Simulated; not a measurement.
# TiPt: one crystal by all-electron and frozen-core methods

Does the method matter for TiPt? The same cell, functional and mesh are run with all-electron LAPW, PAW with frozen cores and all-electron PAW on datasets made for the crystal.

Computed with an electronic-structure code (DFT r²SCAN, scalar-relativistic, unless a step's input says otherwise).

**1. Starting point**

Symmetry: Pm-3m, No. 221, cubic system. The conventional cell has a = 3.179 Å, b = 3.179 Å, c = 3.179 Å, α = 90.00°, β = 90.00°, γ = 90.00°. Ti (site symmetry m-3m) is surrounded by 8 Pt at 2.75 Å. Around Pt (site symmetry m-3m) lie 8 Ti at 2.75 Å.

Coordinates:

```cif
data_structure
_symmetry_space_group_name_H-M 'Pm-3m'
_symmetry_Int_Tables_number 221
_cell_length_a 3.1793
_cell_length_b 3.1793
_cell_length_c 3.1793
_cell_angle_alpha 90.000
_cell_angle_beta 90.000
_cell_angle_gamma 90.000
_cell_volume 32.14
loop_
_atom_site_label
_atom_site_type_symbol
_atom_site_symmetry_multiplicity
_atom_site_Wyckoff_symbol
_atom_site_fract_x
_atom_site_fract_y
_atom_site_fract_z
_atom_site_occupancy
Ti1 Ti 1 b 0.50000 0.50000 0.50000 1
Pt1 Pt 1 a 0.00000 0.00000 0.00000 1
```

The file gives the conventional cell by its symmetry; the runs use the cell typed in the input.

The cell is one relaxed in the Materials Project, used as it stands.

Atoms are numbered in the order of the input: Ti1, Pt2.

**2. All-electron LAPW**

Contents of input.yaml:

```yaml
crystal:
  lattice:
    - [3.179305, 0.0, 0.0]
    - [0.0, 3.179305, 0.0]
    - [0.0, 0.0, 3.179305]
  atoms:
    - { symbol: Ti, position: [0.5, 0.5, 0.5] }
    - { symbol: Pt, position: [0.0, 0.0, 0.0] }
kpoints:
  mp_grid: { grid: [11, 11, 11] }
  band_path:
    path:
      - [0.0, 0.0, 0.0]
      - [0.0, 0.5, 0.0]
      - [0.5, 0.5, 0.0]
      - [0.0, 0.0, 0.0]
      - [0.5, 0.5, 0.5]
      - [0.0, 0.5, 0.0]
      - [0.5, 0.5, 0.5]
      - [0.5, 0.5, 0.0]
    npoints: 8
scf:
  occupations: { method: fermi_dirac, width: 0.05 }
hamiltonian:
  xc: r2scan
  pseudopotentials: { kind: all_electron, lapw: { basis_error: 0.0005 } }
output:
  forces: true
  stress: true
  eigenvalues: true
  populations: true
  dos: { projected: true, de: 0.2, e_range: [-14, 8] }
```

**3. PAW with frozen cores**

Changes to input.yaml since step 2:

```diff
@@ -25,3 +25,3 @@
   xc: r2scan
-  pseudopotentials: { kind: all_electron, lapw: { basis_error: 0.0005 } }
+  pseudopotentials: { kind: paw }
 output:
@@ -30,3 +30,5 @@
   eigenvalues: true
+  efg: { contact_densities: true }
   populations: true
+  bader: true
   dos: { projected: true, de: 0.2, e_range: [-14, 8] }
```

**4. All-electron PAW on datasets made for the crystal**

Changes to input.yaml since step 3:

```diff
@@ -25,3 +25,3 @@
   xc: r2scan
-  pseudopotentials: { kind: paw }
+  pseudopotentials: { kind: all_electron, datasets: crystal }
 output:
@@ -31,4 +31 @@
   efg: { contact_densities: true }
-  populations: true
-  bader: true
-  dos: { projected: true, de: 0.2, e_range: [-14, 8] }
```

(Steps that only read results are left out.)

**Question.** What will these runs give? Wanted: pressure; gap; Bader charges.

**Answer**, as computed:

| quantity | value |
| --- | --- |
| pressure | LAPW -3.35, PAW -3.35, crystal datasets -3.34 GPa |
| gap (LAPW) | none |
| Bader charges (PAW) | Ti1 +1.57, Pt2 -1.57 e |

What this shows: The pressure of -3.4 GPa pushes the cell to shrink, with the atoms held in place. Bands cross the Fermi level: the crystal is a metal at this level. Within 0.3 eV of the Fermi level the largest projected share is Ti 3d (75 %). The projection holds only the free atom's occupied shells (Ti 4s, Ti 3d, Pt 6s, Pt 5d in this range). PAW lies less than 0.01 GPa from LAPW in pressure. The price, with the outputs that each input asks for: 39 s for LAPW against 19 s for PAW, about 2 to one. Spin-orbit coupling is left out, though the cell holds Pt; in elements this heavy it can shift bands and gaps by tenths of an eV.

Cost: 3 timed runs behind this (inputs of 2 atoms) needed 19 to 39 s of wall time each, on one thread (processor not recorded). The program was a development build.
